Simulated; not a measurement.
**Zr2SN2: properties at the relaxed cell**

The task, for Zr2SN2: relax it again with other functionals.

Computed with an electronic-structure code (DFT PBE, scalar-relativistic, plane waves, PAW, unless a step's input says otherwise).

## 1. The starting structure

The structure is trigonal, space group P-3m1 (No. 164). The conventional cell has a = 3.627 Å, b = 3.627 Å, c = 6.451 Å, α = 90.00°, β = 90.00°, γ = 120.00°. Zr (site symmetry 3m) is surrounded by 4 N at 2.14 to 2.18 Å and 3 S at 2.83 Å. S (site symmetry -3m) has 6 Zr at 2.83 Å as nearest neighbours. N (site symmetry 3m) is surrounded by 4 Zr at 2.14 to 2.18 Å.

As a file:

```cif
data_structure
_symmetry_space_group_name_H-M 'P 1'
_symmetry_Int_Tables_number 1
_cell_length_a 3.6266
_cell_length_b 3.6266
_cell_length_c 6.4507
_cell_angle_alpha 90.000
_cell_angle_beta 90.000
_cell_angle_gamma 120.000
_cell_volume 73.47
loop_
_atom_site_label
_atom_site_type_symbol
_atom_site_fract_x
_atom_site_fract_y
_atom_site_fract_z
_atom_site_occupancy
Zr1 Zr 0.66667 0.33333 0.29607 1
Zr2 Zr 0.33333 0.66667 0.70393 1
S1 S 0.00000 0.00000 0.00000 1
N1 N 0.66667 0.33333 0.63479 1
N2 N 0.33333 0.66667 0.36521 1
```

This cell was relaxed beforehand with the same method: volume 14.69 Å³/atom, gap on the mesh 0.60 eV.

## 2. Relaxing with LDA

Input file input.yaml:

```yaml
crystal:
  lattice:
    - [3.6265510766, 0.0, 0.0]
    - [-1.8132755383, 3.1406853605, 0.0]
    - [0.0, 0.0, 6.4506549536]
  atoms:
    - { symbol: Zr, position: [0.6666666667, 0.3333333333, 0.2960683791] }
    - { symbol: Zr, position: [0.3333333333, 0.6666666667, 0.7039316209] }
    - { symbol: S, position: [0.0, 0.0, 0.0] }
    - { symbol: "N", position: [0.6666666667, 0.3333333333, 0.6347881022] }
    - { symbol: "N", position: [0.3333333333, 0.6666666667, 0.3652118978] }
basis:
  ecutwfc: 420
kpoints:
  mp_grid: { grid: [12, 12, 6] }
hamiltonian:
  xc: lda
scf:
  occupations: { method: gaussian, width: 0.02 }
output:
  forces: true
  stress: true
  eigenvalues: true
relax:
  adjacent_minimum: "off"
  f_tol: 0.005
  max_steps: 50
  cell: { stress_tol: 0.05 }
```

Output:

```text
Warning: RAYON_NUM_THREADS=1 ignored (pool sized by the plan → 1); use --threads N
Engine: dft, x86_64-unknown-linux-gnu
Pseudopotentials: kind: paw
Pseudopotential: Zr, paw, valence charge 12, recommended cutoff 420 eV (normal), Zr.paw
Pseudopotential: S, paw, valence charge 6, recommended cutoff 420 eV (normal), S.paw
Pseudopotential: N, paw, valence charge 5, recommended cutoff 420 eV (normal), N.paw
Functional definition: SPW92
  exchange = slater_x
  correlation = pw_c
Crystal: 5 atoms, lattice volume = 73.472 Å³
Basis set: ecut = 420 eV, 1425 PW (Γ)
Bands: 25, of which v1, the nominal top of the filled ones, is band 20 counted from 1 (19 counted from 0)
Symmetry: 12 space group operations
Space group: P-3m1 (ITA 164), of the structure as read, at distance tolerance 4.2e-5 Å
k-points: 100 of 864
Non-local potential: Zr, projectors of the file, l = 0: 3, l = 1: 2, l = 2: 2, l = 3: 2
Non-local potential: S, projectors of the file, l = 0: 2, l = 1: 2, l = 2: 2
Non-local potential: N, projectors of the file, l = 0: 2, l = 1: 2, l = 2: 1
PAW form: soft (Blöchl's): semilocal exchange-correlation on the pseudo side does not see the compensation charge
PAW frozen core: Zr, regenerated for the run's functional, and the local potential with it (the file was generated under x = pbe(κ = 0.804, μ = 0.2195149727645171), c = pbe(β = 0.06672455060314922))
PAW frozen core: S, regenerated for the run's functional, and the local potential with it (the file was generated under x = pbe(κ = 0.804, μ = 0.2195149727645171), c = pbe(β = 0.06672455060314922))
PAW frozen core: N, regenerated for the run's functional, and the local potential with it (the file was generated under x = pbe(κ = 0.804, μ = 0.2195149727645171), c = pbe(β = 0.06672455060314922))
PAW one-centre angular grid: Zr, 590 points (default); XC on 64 Gauss nodes
PAW one-centre angular grid: S, 110 points (default); XC on 64 Gauss nodes
PAW one-centre angular grid: N, 110 points (default); XC on 64 Gauss nodes
Initial density: superposition of atomic densities (neutral atoms: chi_scale 0, normalization atom), corrected by the library's trained network
Initial wavefunctions: pseudopotential atomic-orbital guess
Functional: x = slater, c = lda
SCF iter   1: F=—  HF=-9781.434262 eV  |F-HF|=—  |Δ(HF+E_count)|=         —  Δρ=1.04e-2  dr2=8.38e-2  ethr=1.77e-3  ⟨swp⟩=6.0  Hψ=11354  notcnv=0
preconditioner: auto → Resta (q_TF=auto, 2.465 Å⁻¹)  ε∞=7.4  [insulator: Δε(μ)=0.396 eV  Ē_g=8.395 eV  σ=0.020 eV  W_gap=1.00  n_scr=22 (ndim 8)  ℏωp=21.2 eV  f_vac=0.000  D(μ)=0.00/eV (n_scr^D=0)  ε∞_Penn≈7.4]
SCF iter   2: F=—  HF=-9781.417957 eV  |F-HF|=—  |Δ(HF+E_count)|=   1.63e-2  Δρ=4.14e-3  dr2=5.90e-3  ethr=2.10e-4  ⟨swp⟩=2.0  Hψ=4530  notcnv=0  defer=100
SCF iter   3: F=—  HF=-9781.417016 eV  |F-HF|=—  |Δ(HF+E_count)|=   9.41e-4  Δρ=2.17e-3  dr2=1.87e-3  ethr=1.47e-5  ⟨swp⟩=2.0  Hψ=3760  notcnv=0  defer=100
SCF iter   4: F=—  HF=-9781.416749 eV  |F-HF|=—  |Δ(HF+E_count)|=   2.67e-4  Δρ=9.62e-4  dr2=4.18e-4  ethr=4.67e-6  ⟨swp⟩=1.0  Hψ=2400  notcnv=0  defer=100
SCF iter   5: F=—  HF=-9781.416669 eV  |F-HF|=—  |Δ(HF+E_count)|=   7.99e-5  Δρ=2.03e-4  dr2=2.09e-5  ethr=1.04e-6  ⟨swp⟩=2.2  Hψ=2990  notcnv=0  defer=100
SCF iter   6: F=—  HF=-9781.416665 eV  |F-HF|=—  |Δ(HF+E_count)|=   3.74e-6  Δρ=2.32e-5  dr2=4.36e-7  ethr=5.23e-8  ⟨swp⟩=2.1  Hψ=3518  notcnv=0  defer=100
SCF iter   7: F=-9781.416665 eV  HF=-9781.416665 eV  |F-HF|=6.44e-10  |Δ(HF+E_count)|=   3.42e-8  Δρ=2.62e-6  dr2=5.41e-9  ethr=2.50e-10  ⟨swp⟩=8.1  Hψ=10494  notcnv=0
SCF 1 converged in 7 iterations: F = -9781.416665 eV  dr2 = 5.41e-9
relax step   1: F+E_penalty+E_count = -9781.41666531 eV  Δ(F+E_penalty+E_count) = +0.000e0 eV  max|allowed force component| = 2.834e-1 eV/Å  Δτ_max = 0.0000 Å  P = -8.870 GPa  Ω = 73.472 Å³  (7 SCF iters, dr2 threshold 1.00e-7 eV, accepted)
Crystal: 5 atoms, lattice volume = 66.974 Å³
Basis set: ecut = 420 eV, 1299 PW (Γ)
Initial density: handed on by an earlier stage of this run
Initial wavefunctions: those handed on with the density
iter 1 solved again at ethr=3.20e-4 eV; its pass at ethr=3.10e-3 eV (dr2=1.28e-1 eV) is discarded
SCF iter   1: F=—  HF=-9781.475857 eV  |F-HF|=—  |Δ(HF+E_count)|=         —  Δρ=1.22e-2  dr2=1.28e-1  ethr=3.20e-4  ⟨swp⟩=1.0  Hψ=14888  notcnv=0
preconditioner: auto → Resta (q_TF=auto, 2.504 Å⁻¹)  ε∞=3.9  [insulator: Δε(μ)=0.667 eV  Ē_g=15.944 eV  σ=0.020 eV  W_gap=1.00  n_scr=22 (ndim 8)  ℏωp=27.2 eV  f_vac=0.000  D(μ)=0.00/eV (n_scr^D=0)  ε∞_Penn≈3.9]
SCF iter   2: F=—  HF=-9781.447566 eV  |F-HF|=—  |Δ(HF+E_count)|=   2.83e-2  Δρ=5.17e-3  dr2=1.73e-2  ethr=3.19e-4  ⟨swp⟩=2.1  Hψ=4205  notcnv=0
SCF iter   3: F=—  HF=-9781.443587 eV  |F-HF|=—  |Δ(HF+E_count)|=   3.98e-3  Δρ=2.43e-3  dr2=4.81e-3  ethr=4.33e-5  ⟨swp⟩=2.1  Hψ=4094  notcnv=0  defer=31
SCF iter   4: F=—  HF=-9781.442291 eV  |F-HF|=—  |Δ(HF+E_count)|=   1.30e-3  Δρ=9.68e-4  dr2=9.00e-4  ethr=1.20e-5  ⟨swp⟩=2.4  Hψ=3519  notcnv=0  defer=31
SCF iter   5: F=—  HF=-9781.442015 eV  |F-HF|=—  |Δ(HF+E_count)|=   2.76e-4  Δρ=2.02e-4  dr2=3.75e-5  ethr=2.25e-6  ⟨swp⟩=2.2  Hψ=3533  notcnv=0  defer=31
SCF iter   6: F=—  HF=-9781.442008 eV  |F-HF|=—  |Δ(HF+E_count)|=   7.10e-6  Δρ=3.01e-5  dr2=6.93e-7  ethr=9.38e-8  ⟨swp⟩=2.3  Hψ=4112  notcnv=0  defer=31
SCF iter   7: F=-9781.442008 eV  HF=-9781.442008 eV  |F-HF|=2.81e-9  |Δ(HF+E_count)|=   9.44e-8  Δρ=4.30e-6  dr2=1.38e-8  ethr=1.25e-9  ⟨swp⟩=6.2  Hψ=10856  notcnv=0
SCF 2 converged in 7 iterations: F = -9781.442008 eV  dr2 = 1.38e-8
relax step   2: F+E_penalty+E_count = -9781.44200780 eV  Δ(F+E_penalty+E_count) = -2.534e-2 eV  max|allowed force component| = 5.286e-1 eV/Å  Δτ_max = 0.0484 Å  P = +6.828 GPa  Ω = 66.974 Å³  energy of the carried Pulay correction = +1.377e-2 eV  (7 SCF iters, dr2 threshold 5.00e-7 eV, accepted)
Crystal: 5 atoms, lattice volume = 70.012 Å³
Basis set: ecut = 420 eV, 1323 PW (Γ)
iter 1 solved again at ethr=5.05e-5 eV; its pass at ethr=3.10e-3 eV (dr2=2.02e-2 eV) is discarded
SCF iter   1: F=—  HF=-9781.530437 eV  |F-HF|=—  |Δ(HF+E_count)|=         —  Δρ=5.36e-3  dr2=2.00e-2  ethr=5.05e-5  ⟨swp⟩=1.8  Hψ=15077  notcnv=0
preconditioner: auto → Resta (q_TF=auto, 2.485 Å⁻¹)  ε∞=7.2  [insulator: Δε(μ)=0.471 eV  Ē_g=8.734 eV  σ=0.020 eV  W_gap=1.00  n_scr=22 (ndim 8)  ℏωp=21.7 eV  f_vac=0.000  D(μ)=0.00/eV (n_scr^D=0)  ε∞_Penn≈7.2]
SCF iter   2: F=—  HF=-9781.526058 eV  |F-HF|=—  |Δ(HF+E_count)|=   4.38e-3  Δρ=2.89e-3  dr2=5.60e-3  ethr=5.01e-5  ⟨swp⟩=2.0  Hψ=3753  notcnv=0
SCF iter   3: F=—  HF=-9781.524689 eV  |F-HF|=—  |Δ(HF+E_count)|=   1.37e-3  Δρ=1.38e-3  dr2=1.92e-3  ethr=1.40e-5  ⟨swp⟩=2.0  Hψ=4050  notcnv=0
SCF iter   4: F=—  HF=-9781.524243 eV  |F-HF|=—  |Δ(HF+E_count)|=   4.46e-4  Δρ=3.00e-4  dr2=8.57e-5  ethr=4.80e-6  ⟨swp⟩=2.0  Hψ=3587  notcnv=0
SCF iter   5: F=—  HF=-9781.524228 eV  |F-HF|=—  |Δ(HF+E_count)|=   1.52e-5  Δρ=4.98e-5  dr2=2.05e-6  ethr=2.14e-7  ⟨swp⟩=2.0  Hψ=3469  notcnv=0
SCF iter   6: F=-9781.524228 eV  HF=-9781.524228 eV  |F-HF|=2.98e-8  |Δ(HF+E_count)|=   1.50e-7  Δρ=8.66e-6  dr2=6.04e-8  ethr=1.25e-9  ⟨swp⟩=5.8  Hψ=10895  notcnv=0
SCF 3 converged in 6 iterations: F = -9781.524228 eV  dr2 = 6.04e-8
relax step   3: F+E_penalty+E_count = -9781.52422770 eV  Δ(F+E_penalty+E_count) = -8.222e-2 eV  max|allowed force component| = 1.127e-1 eV/Å  Δτ_max = 0.0444 Å  P = -0.139 GPa  Ω = 70.012 Å³  energy of the carried Pulay correction = +7.175e-3 eV  (6 SCF iters, dr2 threshold 5.00e-7 eV, accepted)
[... 9 lines left out ...]
relax step   4: F+E_penalty+E_count = -9781.52589327 eV  Δ(F+E_penalty+E_count) = -1.666e-3 eV  max|allowed force component| = 4.692e-2 eV/Å  Δτ_max = 0.0092 Å  P = -0.157 GPa  Ω = 69.883 Å³  energy of the carried Pulay correction = +7.450e-3 eV  (5 SCF iters, dr2 threshold 5.00e-7 eV, accepted)
[... 9 lines left out ...]
relax step   5: F+E_penalty+E_count = -9781.52579630 eV  Δ(F+E_penalty+E_count) = +9.696e-5 eV  max|allowed force component| = 8.312e-2 eV/Å  Δτ_max = 0.0038 Å  P = -0.341 GPa  Ω = 69.898 Å³  energy of the carried Pulay correction = +7.419e-3 eV  (5 SCF iters, dr2 threshold 1.38e-7 eV, rejected (line search))
[... 11 lines left out ...]
relax step   6: F+E_penalty+E_count = -9781.52618826 eV  Δ(F+E_penalty+E_count) = -2.950e-4 eV  max|allowed force component| = 1.714e-2 eV/Å  Δτ_max = 0.0018 Å  P = -0.055 GPa  Ω = 69.841 Å³  energy of the carried Pulay correction = +7.541e-3 eV  (7 SCF iters, accepted)
[... 8 lines left out ...]
relax step   7: F+E_penalty+E_count = -9781.52626296 eV  Δ(F+E_penalty+E_count) = -7.471e-5 eV  max|allowed force component| = 4.965e-4 eV/Å  Δτ_max = 0.0013 Å  P = -0.000 GPa  Ω = 69.826 Å³  energy of the carried Pulay correction = +7.571e-3 eV  (4 SCF iters, dr2 threshold 2.67e-8 eV, accepted)
[... 9 lines left out ...]
relax step   8: F+E_penalty+E_count = -9781.52010054 eV  Δ(F+E_penalty+E_count) = +6.162e-3 eV  max|allowed force component| = 5.631e-4 eV/Å  Δτ_max = 0.0000 Å  P = -0.117 GPa  Ω = 69.826 Å³  stress off target by 1.23e-1 GPa  SCF on the basis re-selected at this cell (its energy is not comparable with the rows above)  (5 SCF iters)
[... 9 lines left out ...]
relax step   9: F+E_penalty+E_count = -9781.52021870 eV  Δ(F+E_penalty+E_count) = -1.182e-4 eV  max|allowed force component| = 1.486e-4 eV/Å  Δτ_max = 0.0003 Å  P = -0.002 GPa  Ω = 69.781 Å³  energy of the carried Pulay correction = +1.010e-4 eV  (4 SCF iters, dr2 threshold 3.79e-8 eV, accepted)
iter 1 solved again at ethr=3.84e-9 eV; its pass at ethr=3.10e-3 eV (dr2=1.54e-6 eV) is discarded
SCF iter   1: F=—  HF=-9781.520121 eV  |F-HF|=—  |Δ(HF+E_count)|=         —  Δρ=4.34e-6  dr2=8.96e-9  ethr=3.84e-9  ⟨swp⟩=3.6  Hψ=19280  notcnv=0
preconditioner: auto → Resta (q_TF=auto, 2.487 Å⁻¹)  ε∞=7.2  [insulator: Δε(μ)=0.511 eV  Ē_g=8.749 eV  σ=0.020 eV  W_gap=1.00  n_scr=22 (ndim 8)  ℏωp=21.8 eV  f_vac=0.000  D(μ)=0.00/eV (n_scr^D=0)  ε∞_Penn≈7.2]
SCF iter   2: F=—  HF=-9781.520121 eV  |F-HF|=—  |Δ(HF+E_count)|=   1.55e-9  Δρ=2.39e-6  dr2=4.26e-9  ethr=2.24e-11  ⟨swp⟩=2.2  Hψ=4131  notcnv=0
SCF iter   3: F=—  HF=-9781.520121 eV  |F-HF|=—  |Δ(HF+E_count)|=  2.60e-10  Δρ=1.27e-6  dr2=1.16e-9  ethr=1.07e-11  ⟨swp⟩=2.0  Hψ=3355  notcnv=0
SCF iter   4: F=-9781.520121 eV  HF=-9781.520121 eV  |F-HF|=1.46e-11  |Δ(HF+E_count)|=  2.46e-10  Δρ=2.84e-7  dr2=3.59e-11  ethr=1.00e-12  ⟨swp⟩=3.0  Hψ=10237  notcnv=0
SCF 10 converged in 4 iterations: F = -9781.520121 eV  dr2 = 3.59e-11
relax step  10: F+E_penalty+E_count = -9781.52012085 eV  Δ(F+E_penalty+E_count) = +9.784e-5 eV  max|allowed force component| = 1.580e-4 eV/Å  Δτ_max = 0.0000 Å  P = -0.003 GPa  Ω = 69.781 Å³  stress off target by 2.58e-3 GPa  SCF on the basis re-selected at this cell (its energy is not comparable with the rows above)  (4 SCF iters)
basis re-selected at this cell: Δ(F+E_penalty+E_count) = +9.784e-5 eV, ΔP = -0.001 GPa vs the last step (what re-selecting the basis moved, of the pressure what is left beyond the Pulay correction that the steps carried, after the strain that the cell walked since its last selection, with what the two solves' SCF thresholds leave and, on support functions, any second-order correction that the steps lacked; it is no measure of the basis error at this ecutwfc). This SCF's stress stands 2.58e-3 GPa from its target on what of the cell is left free (relax.cell.stress_tol is 5.00e-2 GPa) and its largest allowed force component is 1.58e-4 eV/Å (relax.f_tol is 5.00e-3 eV/Å): within both
SCF converged after 4 iterations
Free energy (F): -9781.520121 eV
Harris-Foulkes:  -9781.520121 eV  (|F-HF|=1.46e-11)
Internal energy: -9781.520121 eV  (E = F + TS)
E sigma→0 (E₀):  -9781.520121 eV
Fermi energy:    13.109258 eV
--- Per-component energies (eV) ---
  E_band       = -139.890462
  E_kinetic    = 1045.045549
  E_local      = -1862.689101  (includes V_loc(G=0)·N_el)
  E_nonlocal   = 286.623197
  E_hartree    = 614.907118
  E_xc         = -541.675489
  E_vxc        = -628.133214  (∫ρ·V_xc dr)
  E_paw        = -6501.768505  (= ΣΔE_a)
  E_vpaw       = -210.551174  (= ΣTr[D̂ρ^β])
  E_aug_tail   = 0.000235  (compensation charges beyond the density's cutoff)
  E_ewald      = -2823.017212
  E_core_change = 1.054087  (= ΣΔE_core)
  E_smearing   = -0.000000  (= −TS)
  E_closure    = 0.000000  (closes the sum)
  Σ components = -9781.520121   (vs F -9781.520121, Δ=0.00e0)
--- Forces (eV/Å), atoms counted from 1 ---
  atom   1  Zr     0.00000000    -0.00000000    -0.00007894
  atom   2  Zr     0.00000000     0.00000000     0.00007894
  atom   3  S      0.00000000    -0.00000000     0.00000000
  atom   4  N     -0.00000000    -0.00000000     0.00015798
  atom   5  N      0.00000000     0.00000000    -0.00015798
  max |Σ_I F_I| component: 3.70e-17 eV/Å
--- Stress (GPa, compression-positive) ---
       -0.002582      -0.000000      -0.000000
       -0.000000      -0.002582      -0.000000
       -0.000000      -0.000000      -0.002382
  P = ⅓ Tr σ = -0.0025 GPa (-0.025 kbar)
--- Band table (eV; the first three rows and the last of 100) ---
  k-point 0: bands = ["-35.7750", "-35.7105", "-14.2739", "-13.8141", "-13.8141", "-13.7201", "-13.7201", "-13.7064", "-1.7217", "-0.5905", "0.6398", "8.1773", "8.1773", "8.5163", "8.5206", "8.5206", "8.5305", "11.8207", "11.8207", "12.8538", "14.4962", "14.4962", "14.8362", "16.5914", "16.5914"]
  k-point 1: bands = ["-35.7746", "-35.7110", "-14.2629", "-13.8136", "-13.8136", "-13.7205", "-13.7205", "-13.7194", "-1.6385", "-0.6381", "0.5713", "8.0981", "8.0981", "8.1294", "8.5960", "8.5960", "9.1181", "11.8747", "11.8747", "12.5959", "14.5869", "14.5869", "14.9169", "16.2714", "16.2714"]
  k-point 2: bands = ["-35.7736", "-35.7119", "-14.2391", "-13.8127", "-13.8127", "-13.7472", "-13.7215", "-13.7215", "-1.4149", "-0.7948", "0.4402", "7.9176", "7.9896", "7.9896", "8.6957", "8.6957", "9.8400", "11.9975", "11.9975", "12.0017", "14.8230", "14.8230", "15.1509", "15.6719", "15.6719"]
  k-point 99: bands = ["-35.7048", "-35.7048", "-14.2838", "-14.2838", "-14.0983", "-13.9500", "-13.7963", "-13.7963", "0.0289", "0.0289", "0.6923", "7.4821", "7.4821", "8.3844", "8.8441", "9.9056", "9.9056", "11.0312", "11.0312", "11.7348", "14.2092", "14.3641", "15.8283", "15.8283", "16.8630"]
--- Relaxed structure (8 steps of the walk, 7 accepted, 2 SCFs on fresh bases) ---
  F+E_penalty+E_count = -9781.52012085 eV   max|allowed force component| = 1.580e-4 eV/Å   (the final SCF, on the basis selected at the relaxed cell)
  cell:  # Å, volume = 69.7809 Å³
    - [3.5698547932442546, 1.339296546262096e-33, -9.5193255168614e-18]
    - [-1.7849273966221273, 3.0915849387711694, 6.376738961830049e-19]
    - [-1.6932309238955028e-17, -8.466154619477493e-18, 6.322733305202069]
  atoms:
    - { symbol: Zr, position: [0.6666666666666665, 0.33333333333333326, 0.2944765086359788] }
    - { symbol: Zr, position: [0.33333333333333326, 0.6666666666666665, 0.7055234913640211] }
    - { symbol: S, position: [-5.103681861665285e-35, 1.9089655130255216e-34, 4.2355225854061266e-19] }
    - { symbol: N, position: [0.6666666666666665, 0.33333333333333326, 0.635178447129763] }
    - { symbol: N, position: [0.33333333333333326, 0.6666666666666665, 0.3648215528702368] }
```

It took 78 s on 1 thread of an x86-64 CPU, shared host; peak memory 0.51 GiB.

The steps of the relaxation:

```csv
step,E - E(step 1) (eV/cell),largest force component (eV/Å),pressure (GPa),volume (Å³)
1,0.0000,0.2834,-8.87,73.47
2,-0.0253,0.5286,6.83,66.97
3,-0.1076,0.1127,-0.14,70.01
4,-0.1092,0.0469,-0.16,69.88
5,-0.1091,0.0831,-0.34,69.90
6,-0.1095,0.0171,-0.06,69.84
7,-0.1096,0.0005,0.00,69.83
8,-0.1034,0.0006,-0.12,69.83
9,-0.1036,0.0001,0.00,69.78
10,-0.1035,0.0002,0.00,69.78
```

Step 1 is the start. Steps 8, 10 each repeat the geometry before them on a plane-wave basis chosen anew, so the energy can jump there without any move.

|  | before | after | change |
| --- | --- | --- | --- |
| a (Å) | 3.627 | 3.570 | -1.6 % |
| b (Å) | 3.627 | 3.570 | -1.6 % |
| c (Å) | 6.451 | 6.323 | -2.0 % |
| volume (Å³/atom) | 14.69 | 13.96 | -5.0 % |
| shortest distance (Å) | 2.141 | 2.109 | -1.5 % |
| space group (0.01 Å) | P-3m1 | P-3m1 | same |

Forces and stress were held to the start's 12 operations: a distortion of lower symmetry was not tested.

(Continued in part 2 of 2.)
